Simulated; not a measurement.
**Symmetry broken, then relaxed in TiSi**

Method: DFT PBEsol, scalar-relativistic, plane waves, PAW. Settings: plane waves to 420 eV, k-mesh 8×8×8 (Γ-centred), Gaussian smearing 0.15 eV. No spin polarisation. Energies are free energies at this smearing, counted from the undisturbed cell; pressure is positive in compression.

Reference structure (relaxed at this level; it needn't be the usual structure):

```
Ti Si
1.0
     3.79316   -3.60569    0.00000
    -3.79316   -3.60569    0.00000
     0.00000    3.60569   -4.13199
Ti Si
4 4
Direct
  0.97463 0.97463 0.44927
  0.97463 0.97463 0.94927
  0.47463 0.47463 0.44927
  0.47463 0.47463 0.94927
  0.47462 0.97462 0.94923
  0.47462 0.97462 0.44923
  0.97462 0.47462 0.94923
  0.97462 0.47462 0.44923
```

The atoms are displaced (Å, in the unstrained cell):

```tsv
atom	ux	uy	uz
Ti1	0.005	-0.014	-0.011
Ti2	0.005	-0.014	-0.011
Ti3	-0.038	0.099	0.078
Ti4	0.005	-0.014	-0.011
Si5	0.005	-0.014	-0.011
Si6	0.005	-0.014	-0.011
Si7	0.005	-0.014	-0.011
Si8	0.005	-0.014	-0.011
```

Cell and atoms are then relaxed.

Question: Does the relaxation return to the undisturbed structure?

Answer: Yes (up to a choice of domain or origin): same space group and volume, and an energy 0.0 meV/atom from it. The disturbance itself cost 15.6 meV/atom. The final space group reads Cmmm (tolerance 0.05 Å) and the volume changes by 0.02 %.

Final structure:

```yaml
crystal:
  lattice:
    - [3.79355, -3.60690, 0.00104]
    - [-3.79356, -3.60691, -0.00098]
    - [-0.00110, 3.60694, -4.13114]
  atoms:
    - { symbol: Ti, position: [0.97547, 0.97378, 0.44925] }
    - { symbol: Ti, position: [0.97452, 0.97473, 0.94925] }
    - { symbol: Ti, position: [0.47378, 0.47547, 0.44925] }
    - { symbol: Ti, position: [0.47474, 0.47451, 0.94925] }
    - { symbol: Si, position: [0.47523, 0.97523, 0.95062] }
    - { symbol: Si, position: [0.47513, 0.97514, 0.44907] }
    - { symbol: Si, position: [0.97402, 0.47401, 0.94788] }
    - { symbol: Si, position: [0.97411, 0.47411, 0.44943] }
```

The relaxation, step by step (energy from the first step; small jumps at an unchanged geometry come where the plane waves are selected anew for the new cell):

```tsv
step	ΔE (meV/atom)	largest force component (eV/Å)	pressure (GPa)
1	0.0	1.310	0.51
2	-14.1	0.214	0.69
3	-15.5	0.003	0.08
4	-15.5	0.001	-0.16
5	-15.6	0.001	-0.01
6	-15.6	0.001	-0.01
```

Frames along the relaxation (Å, eV/Å):

```xyz
8
Lattice="3.793 -3.606 0.000 -3.793 -3.606 0.000 0.000 3.606 -4.132" Properties=species:S:1:pos:R:3:forces:R:3 pbc="T T T" step=1
Ti    0.005   -5.423   -1.867    0.126   -0.021    0.108
Ti    0.005   -3.620   -3.933   -0.115    0.552    0.665
Ti   -0.038   -1.704   -1.779    0.495   -1.310   -0.915
Ti    0.005   -0.014   -3.933   -0.117    0.062    0.034
Si   -1.891   -1.817   -3.933    0.097    0.029    0.008
Si   -1.891   -3.620   -1.867    0.174    0.177   -0.032
Si    1.902   -1.817   -3.933   -0.189    0.024    0.171
Si    1.902   -3.620   -1.867   -0.469    0.487   -0.039
8
Lattice="3.790 -3.596 0.016 -3.796 -3.603 0.011 0.000 3.615 -4.134" Properties=species:S:1:pos:R:3:forces:R:3 pbc="T T T" step=2
Ti    0.012   -5.399   -1.818   -0.161    0.016   -0.079
Ti   -0.016   -3.573   -3.872    0.170   -0.185   -0.214
Ti   -0.007   -1.790   -1.849   -0.086    0.024    0.171
Ti   -0.012    0.018   -3.914    0.172    0.004    0.039
Si   -1.905   -1.784   -3.916   -0.049    0.016   -0.018
Si   -1.899   -3.607   -1.848   -0.021    0.030    0.040
Si    1.889   -1.782   -3.906    0.047    0.015    0.023
Si    1.902   -3.593   -1.846   -0.072    0.081    0.037
8
Lattice="3.789 -3.615 0.008 -3.788 -3.614 0.005 -0.002 3.622 -4.132" Properties=species:S:1:pos:R:3:forces:R:3 pbc="T T T" step=3
Ti    0.007   -5.418   -1.843   -0.001    0.000   -0.002
Ti   -0.002   -3.607   -3.909   -0.001   -0.002   -0.003
Ti   -0.008   -1.804   -1.850    0.000    0.002    0.002
Ti   -0.001    0.007   -3.916    0.000    0.000    0.001
Si   -1.896   -1.799   -3.920    0.000    0.002   -0.001
Si   -1.894   -3.615   -1.847    0.000    0.000    0.001
Si    1.893   -1.801   -3.907    0.001    0.001    0.003
Si    1.894   -3.606   -1.847    0.000   -0.003   -0.001
8
Lattice="3.799 -3.604 0.002 -3.799 -3.604 -0.001 -0.001 3.604 -4.133" Properties=species:S:1:pos:R:3:forces:R:3 pbc="T T T" step=4
Ti    0.006   -5.406   -1.856    0.000    0.000    0.000
Ti   -0.002   -3.604   -3.922    0.000    0.000    0.000
Ti   -0.007   -1.802   -1.856    0.000    0.000    0.000
Ti   -0.001    0.000   -3.923    0.000    0.000    0.000
Si   -1.901   -1.801   -3.929    0.000    0.000    0.001
Si   -1.900   -3.608   -1.856    0.000    0.000    0.000
Si    1.898   -1.802   -3.916    0.000    0.000   -0.001
Si    1.899   -3.600   -1.856    0.000   -0.001    0.000
8
Lattice="3.794 -3.607 0.001 -3.794 -3.607 -0.001 -0.001 3.607 -4.131" Properties=species:S:1:pos:R:3:forces:R:3 pbc="T T T" step=5
Ti    0.006   -5.410   -1.856    0.000    0.000    0.000
Ti   -0.002   -3.607   -3.921    0.000    0.000    0.000
Ti   -0.007   -1.803   -1.856    0.001    0.000    0.000
Ti    0.000    0.000   -3.921    0.000    0.000    0.000
Si   -1.898   -1.803   -3.928    0.000    0.000    0.000
Si   -1.897   -3.611   -1.856    0.000    0.000    0.000
Si    1.896   -1.804   -3.915    0.000    0.000    0.000
Si    1.896   -3.603   -1.856    0.000    0.000    0.000
8
Lattice="3.794 -3.607 0.001 -3.794 -3.607 -0.001 -0.001 3.607 -4.131" Properties=species:S:1:pos:R:3:forces:R:3 pbc="T T T" step=6
Ti    0.006   -5.410   -1.856    0.000    0.000    0.000
Ti   -0.002   -3.607   -3.921    0.000    0.000    0.000
Ti   -0.007   -1.803   -1.856    0.001    0.000    0.000
Ti    0.000    0.000   -3.921    0.000    0.000    0.000
Si   -1.898   -1.803   -3.928    0.000    0.000    0.000
Si   -1.897   -3.611   -1.856    0.000    0.000    0.000
Si    1.896   -1.804   -3.915    0.000    0.000    0.000
Si    1.896   -3.603   -1.856    0.000    0.000    0.000
```

Cost: 3 runs of about 13 core-minutes in all, on Arm Neoverse V2 (shared hosts).